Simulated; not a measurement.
# LiLuO2 (I4_1/amd): the equilibrium volume, part 2 of 2

At what volume is LiLuO2 (I4_1/amd) free of pressure?

DFT PBEsol, scalar-relativistic, plane waves, PAW. Earlier steps stand in the parts before.

## 3. Full relaxation

The input, input.yaml:

```yaml
crystal:
  lattice:
    - [-2.1619664, 2.1619664, 4.99455412]
    - [2.1619664, -2.1619664, 4.99455412]
    - [2.1619664, 2.1619664, -4.99455412]
  atoms:
    - { symbol: Li, position: [0.25, 0.75, 0.5] }
    - { symbol: Li, position: [0.5, 0.5, 0.0] }
    - { symbol: Lu, position: [0.0, 0.0, 0.0] }
    - { symbol: Lu, position: [0.75, 0.25, 0.5] }
    - { symbol: O, position: [0.7761187, 0.7761187, 0.0] }
    - { symbol: O, position: [0.2238813, 0.2238813, 0.0] }
    - { symbol: O, position: [0.5261187, 0.0261187, 0.5] }
    - { symbol: O, position: [0.9738813, 0.4738813, 0.5] }
basis:
  ecutwfc: 420
kpoints:
  mp_grid: { grid: [8, 8, 8] }
hamiltonian:
  xc: pbesol
scf:
  occupations: { method: gaussian, width: 0.02 }
output:
  forces: true
  stress: true
  eigenvalues: true
  write_density: true
  write_potential: true
  elf: true
  volumetric_format: npy
relax:
  adjacent_minimum: "off"
  f_tol: 0.005
  max_steps: 80
  cell: { stress_tol: 0.05 }
```

Run with:

```
$ dft run input.yaml --threads 8 --pin off --max-ram 14336MiB --backend cpu --events-out ev --progress --plain --runs-dir out
```

Output:

```text
Warning: RAYON_NUM_THREADS=8 ignored (pool sized by the plan → 8); use --threads N
Engine: dft, aarch64-unknown-linux-gnu
Pseudopotentials: kind: paw
Pseudopotential: Li, paw, valence charge 3, recommended cutoff 420 eV (normal), Li.paw
Pseudopotential: Lu, paw, valence charge 25, recommended cutoff 420 eV (normal), Lu.paw
Pseudopotential: O, paw, valence charge 6, recommended cutoff 420 eV (normal), O.paw
Functional definition: PBEsol
  exchange = pbesol_x
  correlation = pbesol_c
Crystal: 8 atoms, lattice volume = 93.380 Å³
Basis set: ecut = 420 eV, 1825 PW (Γ), exchange–correlation on 80×80×80 points (8 copies of the dense FFT grid, shifted against one another)
Bands: 48, of which v1, the nominal top of the filled ones, is band 40 counted from 1 (39 counted from 0)
Symmetry: 16 space group operations
Space group: I41/amd (ITA 141), of the structure as read, at distance tolerance 4.5e-5 Å
k-points: 59 of 512
Non-local potential: Li, projectors of the file, l = 0: 3, l = 1: 2, l = 2: 1
Non-local potential: Lu, projectors of the file, l = 0: 3, l = 1: 2, l = 2: 2, l = 3: 3
Non-local potential: O, projectors of the file, l = 0: 2, l = 1: 2, l = 2: 1
PAW form: soft (Blöchl's): semilocal exchange-correlation on the pseudo side does not see the compensation charge
PAW frozen core: Lu, regenerated for the run's functional, and the local potential with it (the file was generated under x = pbe(κ = 0.804, μ = 0.2195149727645171), c = pbe(β = 0.06672455060314922))
PAW frozen core: O, regenerated for the run's functional, and the local potential with it (the file was generated under x = pbe(κ = 0.804, μ = 0.2195149727645171), c = pbe(β = 0.06672455060314922))
PAW one-centre angular grid: Li, 110 points (default); XC on 64 Gauss nodes
PAW one-centre angular grid: Lu, 590 points (default); XC on 64 Gauss nodes
PAW one-centre angular grid: O, 110 points (default); XC on 64 Gauss nodes
Initial density: superposition of atomic densities (neutral atoms: chi_scale 0, normalization atom), corrected by the library's trained network
Initial wavefunctions: pseudopotential atomic-orbital guess
Functional: x = pbesol(κ = 0.804, μ = 0.12345679012345678), c = pbesol(β = 0.046)
SCF iter   1: F=—  HF=-31886.045742 eV  |F-HF|=—  |Δ(HF+E_count)|=         —  Δρ=1.54e-2  dr2=1.88e-1  ethr=1.77e-3  ⟨swp⟩=9.0  Hψ=13790  notcnv=0  defer=1
preconditioner: auto → Resta (q_TF=auto, 2.659 Å⁻¹)  ε∞=6.5  [insulator: Δε(μ)=3.787 eV  Ē_g=13.875 eV  σ=0.020 eV  W_gap=1.00  n_scr=32 (ndim 8)  ℏωp=32.6 eV  f_vac=0.066  D(μ)=0.00/eV (n_scr^D=0)  ε∞_Penn≈6.5]
SCF iter   2: F=—  HF=-31885.990988 eV  |F-HF|=—  |Δ(HF+E_count)|=   5.48e-2  Δρ=2.42e-3  dr2=2.08e-3  ethr=2.35e-4  ⟨swp⟩=4.0  Hψ=6548  notcnv=0  defer=158
SCF iter   3: F=—  HF=-31885.991373 eV  |F-HF|=—  |Δ(HF+E_count)|=   3.85e-4  Δρ=1.37e-3  dr2=8.08e-4  ethr=2.60e-6  ⟨swp⟩=2.4  Hψ=5498  notcnv=0  defer=158
SCF iter   4: F=—  HF=-31885.991500 eV  |F-HF|=—  |Δ(HF+E_count)|=   1.27e-4  Δρ=5.04e-4  dr2=2.00e-4  ethr=1.01e-6  ⟨swp⟩=2.1  Hψ=5219  notcnv=0  defer=158
SCF iter   5: F=—  HF=-31885.991383 eV  |F-HF|=—  |Δ(HF+E_count)|=   1.18e-4  Δρ=2.74e-4  dr2=6.86e-5  ethr=2.50e-7  ⟨swp⟩=3.0  Hψ=5569  notcnv=0  defer=158
SCF iter   6: F=—  HF=-31885.991360 eV  |F-HF|=—  |Δ(HF+E_count)|=   2.26e-5  Δρ=1.17e-4  dr2=9.18e-6  ethr=8.57e-8  ⟨swp⟩=2.4  Hψ=5543  notcnv=0  defer=158
SCF iter   7: F=—  HF=-31885.991360 eV  |F-HF|=—  |Δ(HF+E_count)|=   1.92e-7  Δρ=2.53e-5  dr2=3.53e-7  ethr=1.15e-8  ⟨swp⟩=2.1  Hψ=4621  notcnv=0  defer=158
SCF iter   8: F=—  HF=-31885.991360 eV  |F-HF|=—  |Δ(HF+E_count)|=   6.62e-8  Δρ=1.63e-5  dr2=1.27e-7  ethr=1.25e-10  ⟨swp⟩=19.9  Hψ=31817  notcnv=0
SCF iter   9: F=-31885.991360 eV  HF=-31885.991360 eV  |F-HF|=2.32e-8  |Δ(HF+E_count)|=   9.38e-9  Δρ=7.08e-6  dr2=2.79e-8  ethr=1.25e-10  ⟨swp⟩=10.5  Hψ=24339  notcnv=0
SCF 1 converged in 9 iterations: F = -31885.991360 eV  dr2 = 2.79e-8
relax step   1: F+E_penalty+E_count = -31885.99136046 eV  Δ(F+E_penalty+E_count) = +0.000e0 eV  max|allowed force component| = 3.159e-2 eV/Å  Δτ_max = 0.0000 Å  P = +0.983 GPa  Ω = 93.380 Å³  (9 SCF iters, dr2 threshold 1.00e-7 eV, accepted)
Crystal: 8 atoms, lattice volume = 93.904 Å³
Initial density: handed on by an earlier stage of this run
Initial wavefunctions: those handed on with the density
iter 1 solved again at ethr=9.15e-7 eV; its pass at ethr=3.10e-3 eV (dr2=7.32e-4 eV) is discarded
SCF iter   1: F=—  HF=-31885.991843 eV  |F-HF|=—  |Δ(HF+E_count)|=         —  Δρ=7.89e-4  dr2=6.07e-4  ethr=9.15e-7  ⟨swp⟩=3.1  Hψ=17398  notcnv=0
preconditioner: auto → Resta (q_TF=auto, 2.656 Å⁻¹)  ε∞=6.5  [insulator: Δε(μ)=3.873 eV  Ē_g=13.891 eV  σ=0.020 eV  W_gap=1.00  n_scr=32 (ndim 8)  ℏωp=32.5 eV  f_vac=0.061  D(μ)=0.00/eV (n_scr^D=0)  ε∞_Penn≈6.5]
SCF iter   2: F=—  HF=-31885.991699 eV  |F-HF|=—  |Δ(HF+E_count)|=   1.44e-4  Δρ=3.98e-4  dr2=2.19e-4  ethr=7.59e-7  ⟨swp⟩=2.1  Hψ=4739  notcnv=0
SCF iter   3: F=—  HF=-31885.991652 eV  |F-HF|=—  |Δ(HF+E_count)|=   4.79e-5  Δρ=2.28e-4  dr2=6.77e-5  ethr=2.73e-7  ⟨swp⟩=2.4  Hψ=5661  notcnv=0
SCF iter   4: F=—  HF=-31885.991612 eV  |F-HF|=—  |Δ(HF+E_count)|=   3.94e-5  Δρ=1.10e-4  dr2=1.33e-5  ethr=8.46e-8  ⟨swp⟩=3.3  Hψ=6456  notcnv=0
SCF iter   5: F=—  HF=-31885.991611 eV  |F-HF|=—  |Δ(HF+E_count)|=   1.43e-6  Δρ=4.98e-5  dr2=2.72e-6  ethr=1.66e-8  ⟨swp⟩=2.6  Hψ=6208  notcnv=0
SCF iter   6: F=-31885.991610 eV  HF=-31885.991611 eV  |F-HF|=1.15e-7  |Δ(HF+E_count)|=   1.75e-7  Δρ=2.14e-5  dr2=5.15e-7  ethr=1.00e-9  ⟨swp⟩=16.8  Hψ=36758  notcnv=0
SCF 2 converged in 6 iterations: F = -31885.991610 eV  dr2 = 5.15e-7
relax step   2: F+E_penalty+E_count = -31885.99161042 eV  Δ(F+E_penalty+E_count) = -2.500e-4 eV  max|allowed force component| = 2.661e-3 eV/Å  Δτ_max = 0.0043 Å  P = -0.051 GPa  Ω = 93.904 Å³  energy of the carried Pulay correction = -2.120e-3 eV  (6 SCF iters, dr2 threshold 8.00e-7 eV, accepted)
Crystal: 8 atoms, lattice volume = 93.790 Å³
iter 1 solved again at ethr=1.97e-7 eV; its pass at ethr=3.10e-3 eV (dr2=1.57e-4 eV) is discarded
SCF iter   1: F=—  HF=-31885.992487 eV  |F-HF|=—  |Δ(HF+E_count)|=         —  Δρ=5.67e-4  dr2=1.40e-4  ethr=1.97e-7  ⟨swp⟩=3.7  Hψ=18062  notcnv=0
preconditioner: auto → Resta (q_TF=auto, 2.657 Å⁻¹)  ε∞=6.5  [insulator: Δε(μ)=3.904 eV  Ē_g=13.906 eV  σ=0.020 eV  W_gap=1.00  n_scr=32 (ndim 8)  ℏωp=32.5 eV  f_vac=0.058  D(μ)=0.00/eV (n_scr^D=0)  ε∞_Penn≈6.5]
SCF iter   2: F=—  HF=-31885.992463 eV  |F-HF|=—  |Δ(HF+E_count)|=   2.42e-5  Δρ=2.83e-4  dr2=3.60e-5  ethr=1.75e-7  ⟨swp⟩=2.6  Hψ=4698  notcnv=0
SCF iter   3: F=—  HF=-31885.992462 eV  |F-HF|=—  |Δ(HF+E_count)|=   9.46e-7  Δρ=9.35e-5  dr2=7.60e-6  ethr=4.50e-8  ⟨swp⟩=2.0  Hψ=4862  notcnv=0
SCF iter   4: F=—  HF=-31885.992461 eV  |F-HF|=—  |Δ(HF+E_count)|=   4.78e-7  Δρ=3.31e-5  dr2=1.39e-6  ethr=9.51e-9  ⟨swp⟩=2.7  Hψ=6336  notcnv=0
SCF iter   5: F=—  HF=-31885.992462 eV  |F-HF|=—  |Δ(HF+E_count)|=   3.97e-7  Δρ=2.21e-5  dr2=3.76e-7  ethr=1.74e-9  ⟨swp⟩=3.5  Hψ=7020  notcnv=0
SCF iter   6: F=-31885.992461 eV  HF=-31885.992461 eV  |F-HF|=1.05e-8  |Δ(HF+E_count)|=   3.94e-7  Δρ=7.28e-6  dr2=3.60e-8  ethr=3.54e-10  ⟨swp⟩=15.5  Hψ=35215  notcnv=0
SCF 3 converged in 6 iterations: F = -31885.992461 eV  dr2 = 3.60e-8
relax step   3: F+E_penalty+E_count = -31885.99246124 eV  Δ(F+E_penalty+E_count) = -8.508e-4 eV  max|allowed force component| = 5.241e-3 eV/Å  Δτ_max = 0.0045 Å  P = -0.054 GPa  Ω = 93.790 Å³  energy of the carried Pulay correction = -1.662e-3 eV  (6 SCF iters, dr2 threshold 2.83e-7 eV, accepted)
Crystal: 8 atoms, lattice volume = 93.656 Å³
Basis set: ecut = 420 eV, 1817 PW (Γ), exchange–correlation on 80×80×80 points (8 copies of the dense FFT grid, shifted against one another)
iter 1 solved again at ethr=1.82e-7 eV; its pass at ethr=3.10e-3 eV (dr2=1.45e-4 eV) is discarded
SCF iter   1: F=—  HF=-31885.993171 eV  |F-HF|=—  |Δ(HF+E_count)|=         —  Δρ=5.36e-4  dr2=1.31e-4  ethr=1.82e-7  ⟨swp⟩=4.1  Hψ=18987  notcnv=0
preconditioner: auto → Resta (q_TF=auto, 2.658 Å⁻¹)  ε∞=6.5  [insulator: Δε(μ)=3.923 eV  Ē_g=13.914 eV  σ=0.020 eV  W_gap=1.00  n_scr=32 (ndim 8)  ℏωp=32.6 eV  f_vac=0.058  D(μ)=0.00/eV (n_scr^D=0)  ε∞_Penn≈6.5]
SCF iter   2: F=—  HF=-31885.993144 eV  |F-HF|=—  |Δ(HF+E_count)|=   2.69e-5  Δρ=2.64e-4  dr2=3.20e-5  ethr=1.64e-7  ⟨swp⟩=2.8  Hψ=4841  notcnv=0
SCF iter   3: F=—  HF=-31885.993146 eV  |F-HF|=—  |Δ(HF+E_count)|=   1.67e-6  Δρ=9.03e-5  dr2=6.64e-6  ethr=4.00e-8  ⟨swp⟩=2.0  Hψ=4914  notcnv=0
SCF iter   4: F=—  HF=-31885.993145 eV  |F-HF|=—  |Δ(HF+E_count)|=   8.81e-7  Δρ=3.43e-5  dr2=1.11e-6  ethr=8.30e-9  ⟨swp⟩=3.2  Hψ=7398  notcnv=0
SCF iter   5: F=—  HF=-31885.993145 eV  |F-HF|=—  |Δ(HF+E_count)|=   1.68e-8  Δρ=1.89e-5  dr2=3.52e-7  ethr=1.39e-9  ⟨swp⟩=3.5  Hψ=6854  notcnv=0
SCF iter   6: F=-31885.993145 eV  HF=-31885.993145 eV  |F-HF|=5.35e-9  |Δ(HF+E_count)|=   3.63e-8  Δρ=5.92e-6  dr2=4.27e-8  ethr=1.54e-10  ⟨swp⟩=15.1  Hψ=33614  notcnv=0
SCF 4 converged in 6 iterations: F = -31885.993145 eV  dr2 = 4.27e-8
relax step   4: F+E_penalty+E_count = -31885.99314511 eV  Δ(F+E_penalty+E_count) = -6.839e-4 eV  max|allowed force component| = 7.687e-4 eV/Å  Δτ_max = 0.0038 Å  P = -0.004 GPa  Ω = 93.656 Å³  energy of the carried Pulay correction = -1.120e-3 eV  (6 SCF iters, dr2 threshold 1.23e-7 eV, accepted)
Initial wavefunctions: pseudopotential atomic-orbital guess (no wavefunctions were taken with the density)
iter 1 solved again at ethr=1.39e-7 eV; its pass at ethr=3.10e-3 eV (dr2=1.11e-4 eV) is discarded
SCF iter   1: F=—  HF=-31885.994430 eV  |F-HF|=—  |Δ(HF+E_count)|=         —  Δρ=9.44e-5  dr2=5.59e-7  ethr=1.39e-7  ⟨swp⟩=4.9  Hψ=26210  notcnv=0
preconditioner: auto → Resta (q_TF=auto, 2.658 Å⁻¹)  ε∞=6.5  [insulator: Δε(μ)=3.924 eV  Ē_g=13.913 eV  σ=0.020 eV  W_gap=1.00  n_scr=32 (ndim 8)  ℏωp=32.6 eV  f_vac=0.057  D(μ)=0.00/eV (n_scr^D=0)  ε∞_Penn≈6.5]
SCF iter   2: F=—  HF=-31885.994448 eV  |F-HF|=—  |Δ(HF+E_count)|=   1.83e-5  Δρ=4.85e-5  dr2=1.58e-7  ethr=6.99e-10  ⟨swp⟩=3.1  Hψ=7119  notcnv=0
SCF iter   3: F=—  HF=-31885.994454 eV  |F-HF|=—  |Δ(HF+E_count)|=   5.94e-6  Δρ=3.77e-6  dr2=9.99e-9  ethr=1.97e-10  ⟨swp⟩=2.1  Hψ=4796  notcnv=0
SCF iter   4: F=—  HF=-31885.994454 eV  |F-HF|=—  |Δ(HF+E_count)|=   3.58e-9  Δρ=2.04e-6  dr2=3.56e-9  ethr=1.25e-11  ⟨swp⟩=3.0  Hψ=7297  notcnv=0
SCF iter   5: F=—  HF=-31885.994454 eV  |F-HF|=—  |Δ(HF+E_count)|=   2.24e-9  Δρ=1.01e-6  dr2=1.37e-9  ethr=4.45e-12  ⟨swp⟩=2.8  Hψ=5616  notcnv=0
SCF iter   6: F=—  HF=-31885.994454 eV  |F-HF|=—  |Δ(HF+E_count)|=  4.11e-10  Δρ=2.67e-7  dr2=1.14e-10  ethr=1.71e-12  ⟨swp⟩=2.6  Hψ=5954  notcnv=0
SCF iter   7: F=-31885.994454 eV  HF=-31885.994454 eV  |F-HF|=0.00e0  |Δ(HF+E_count)|=  2.55e-11  Δρ=8.81e-8  dr2=7.13e-12  ethr=1.00e-12  ⟨swp⟩=8.6  Hψ=20015  notcnv=0
SCF 5 converged in 7 iterations: F = -31885.994454 eV  dr2 = 7.13e-12
relax step   5: F+E_penalty+E_count = -31885.99445392 eV  Δ(F+E_penalty+E_count) = -1.309e-3 eV  max|allowed force component| = 1.330e-3 eV/Å  Δτ_max = 0.0000 Å  P = +0.018 GPa  Ω = 93.656 Å³  stress off target by 4.97e-2 GPa  SCF on the basis re-selected at this cell (its energy is not comparable with the rows above)  (7 SCF iters)
basis re-selected at this cell: Δ(F+E_penalty+E_count) = -1.309e-3 eV, ΔP = +0.022 GPa vs the last step (what re-selecting the basis moved, of the pressure what is left beyond the Pulay correction that the steps carried, after the strain that the cell walked since its last selection, with what the two solves' SCF thresholds leave and, on support functions, any second-order correction that the steps lacked; it is no measure of the basis error at this ecutwfc). This SCF's stress stands 4.97e-2 GPa from its target on what of the cell is left free (relax.cell.stress_tol is 5.00e-2 GPa) and its largest allowed force component is 1.33e-3 eV/Å (relax.f_tol is 5.00e-3 eV/Å): within both
SCF converged after 7 iterations
Free energy (F): -31885.994454 eV
Harris-Foulkes:  -31885.994454 eV  (|F-HF|=0.00e0)
Internal energy: -31885.994454 eV  (E = F + TS)
E sigma→0 (E₀):  -31885.994454 eV
Fermi energy:    11.726068 eV
--- Per-component energies (eV) ---
  E_band       = -123.006778
  E_kinetic    = 1591.542237
  E_local      = -15999.259416  (includes V_loc(G=0)·N_el)
  E_nonlocal   = 1291.990072
  E_hartree    = 6694.191876
  E_xc         = -752.378006
  E_vxc        = -925.543219  (∫ρ·V_xc dr)
  E_paw        = -15160.638923  (= ΣΔE_a)
  E_vpaw       = 529.870007  (= ΣTr[D̂ρ^β])
  E_aug_tail   = 0.009727  (compensation charges beyond the density's cutoff)
  E_ewald      = -9553.977508
  E_core_change = 2.525487  (= ΣΔE_core)
  E_smearing   = -0.000000  (= −TS)
  E_closure    = 0.000000  (closes the sum)
  Σ components = -31885.994454   (vs F -31885.994454, Δ=0.00e0)
--- Forces (eV/Å), atoms counted from 1 ---
  atom   1  Li     0.00000000     0.00000000     0.00000000
  atom   2  Li    -0.00000000    -0.00000000     0.00000000
  atom   3  Lu     0.00000000     0.00000000     0.00000000
  atom   4  Lu     0.00000000     0.00000000     0.00000000
  atom   5  O     -0.00000000     0.00000000    -0.00132967
  atom   6  O      0.00000000     0.00000000     0.00132967
  atom   7  O      0.00000000     0.00000000    -0.00132967
  atom   8  O     -0.00000000     0.00000000     0.00132967
  max |Σ_I F_I| component: 5.26e-18 eV/Å
--- Stress (GPa, compression-positive) ---
        0.049709      -0.000000       0.000000
       -0.000000       0.049709      -0.000000
        0.000000      -0.000000      -0.043920
  P = ⅓ Tr σ = 0.0185 GPa (0.185 kbar)
--- Band table (eV; the first three rows and the last of 59) ---
  k-point 0: bands = ["-43.2927", "-43.2471", "-33.7203", "-33.7145", "-14.6164", "-14.2635", "-14.2635", "-14.1216", "-14.1216", "-13.9876", "-7.1228", "-6.6499", "-6.3036", "-6.1510", "6.8854", "6.9525", "7.1043", "7.1043", "7.2132", "7.2132", "7.3874", "7.4862", "7.4862", "7.5288", "7.5368", "7.5368", "8.0141", "8.0774", "8.0861", "8.1271", "8.1271", "8.1506", "8.1506", "8.2637", "8.4447", "9.0951", "9.0951", "9.5450", "9.7642", "9.7642", "13.6879", "14.1604", "15.8806", "15.8806", "16.5427", "16.6193", "16.6193", "17.4703"]
  k-point 1: bands = ["-43.2907", "-43.2486", "-33.7200", "-33.7147", "-14.6312", "-14.3377", "-14.2901", "-14.1635", "-14.1164", "-13.9602", "-6.9744", "-6.5382", "-6.2131", "-6.0697", "6.6792", "6.7043", "6.8930", "7.1366", "7.2375", "7.3380", "7.4164", "7.4313", "7.4810", "7.5029", "7.5169", "7.5395", "8.0154", "8.0791", "8.0838", "8.0843", "8.1193", "8.1247", "8.1597", "8.2257", "8.4596", "8.8723", "8.9469", "9.3605", "9.4870", "9.5480", "14.1391", "14.6606", "15.8336", "15.9694", "16.3320", "16.6257", "16.9329", "17.9800"]
  k-point 2: bands = ["-43.2853", "-43.2530", "-33.7193", "-33.7152", "-14.6679", "-14.4809", "-14.3516", "-14.2625", "-14.0934", "-13.9363", "-6.6000", "-6.2656", "-5.9877", "-5.8733", "6.0868", "6.2652", "6.9418", "6.9425", "6.9457", "6.9521", "7.2341", "7.3258", "7.5386", "7.5410", "7.6900", "7.7966", "8.0210", "8.0657", "8.0736", "8.0905", "8.1047", "8.1049", "8.1398", "8.2100", "8.2728", "8.6009", "8.7206", "8.8300", "9.0292", "9.3495", "15.0966", "15.6876", "15.9714", "16.0138", "16.3953", "16.9541", "17.4631", "17.6645"]
  k-point 58: bands = ["-43.2699", "-43.2699", "-33.7174", "-33.7174", "-14.3187", "-14.3187", "-14.3147", "-14.3147", "-14.0686", "-14.0686", "-6.5672", "-6.5672", "-6.5306", "-6.5306", "6.6833", "6.6833", "7.0147", "7.0147", "7.3721", "7.3721", "7.4086", "7.4086", "7.5640", "7.5640", "7.5786", "7.5786", "8.0360", "8.0360", "8.0474", "8.0474", "8.1241", "8.1241", "8.6197", "8.6197", "8.7851", "8.7851", "9.0451", "9.0451", "9.6632", "9.6632", "14.4696", "14.4696", "15.1632", "15.1632", "15.7193", "15.7193", "18.6000", "18.6000"]
--- Relaxed structure (4 steps of the walk, 4 accepted, 1 SCFs on fresh bases) ---
  F+E_penalty+E_count = -31885.99445392 eV   max|allowed force component| = 1.330e-3 eV/Å   (the final SCF, on the basis selected at the relaxed cell)
  cell:  # Å, volume = 93.6563 Å³
    - [-2.1707599820887933, 2.1707599820887933, 4.968820785889681]
    - [2.1707599820887933, -2.1707599820887933, 4.968820785889681]
    - [2.1707599820887933, 2.1707599820887933, -4.968820785889681]
  atoms:
    - { symbol: Li, position: [0.25, 0.75, 0.5] }
    - { symbol: Li, position: [0.5, 0.5, 9.91863366406731e-36] }
    - { symbol: Lu, position: [1.0853843470671073e-20, 1.0853843470671066e-20, 2.8099210075834584e-35] }
    - { symbol: Lu, position: [0.75, 0.25, 0.5] }
    - { symbol: O, position: [0.7748635389342609, 0.7748635389342609, 2.1344698071151092e-35] }
    - { symbol: O, position: [0.22513646106573923, 0.22513646106573923, -6.379120415606982e-36] }
    - { symbol: O, position: [0.5248635389342609, 0.024863538934260798, 0.5] }
    - { symbol: O, position: [0.9751364610657391, 0.4751364610657392, 0.5] }
```

It took 21 s on 8 threads of Arm Neoverse V1, shared host; peak memory 0.7 GiB.

Relaxation path:

```tsv
step	energy from step 1 (meV/atom)	largest force component (eV/Å)	pressure (GPa)	volume (Å³/atom)
1	0.0	0.032	0.98	11.673
2	0.0	0.003	-0.05	11.738
3	-0.1	0.005	-0.05	11.724
4	-0.2	0.001	0.00	11.707
5	-0.4	0.001	0.02	11.707
```

Step 1 is the start. Step 5 repeats the geometry before it on a plane-wave basis chosen anew for the final cell, which shifts the energy by -0.2 meV/atom.

This gives: volume 11.707 Å³/atom, pressure 0.02 GPa, mesh gap 3.92 eV.

## 4. Results

What follows sums up all 2 parts.

```
         quantity                                                                      value
           volume                                                             11.707 Å³/atom
         pressure                                                                   0.02 GPa
conventional cell  a = 4.342 Å, b = 4.342 Å, c = 9.938 Å, α = 90.00°, β = 90.00°, γ = 90.00°
  gap on the mesh                                                                    3.92 eV
```

What this shows: The volume stayed near 11.71 Å³/atom, where the pressure is zero within 0.02 GPa. Spin–orbit coupling is left out, though the cell holds Lu; it splits the 4f levels.

These are semilocal Kohn-Sham gaps, which aren't the measured quantity. Such gaps usually fall short of the measured ones.
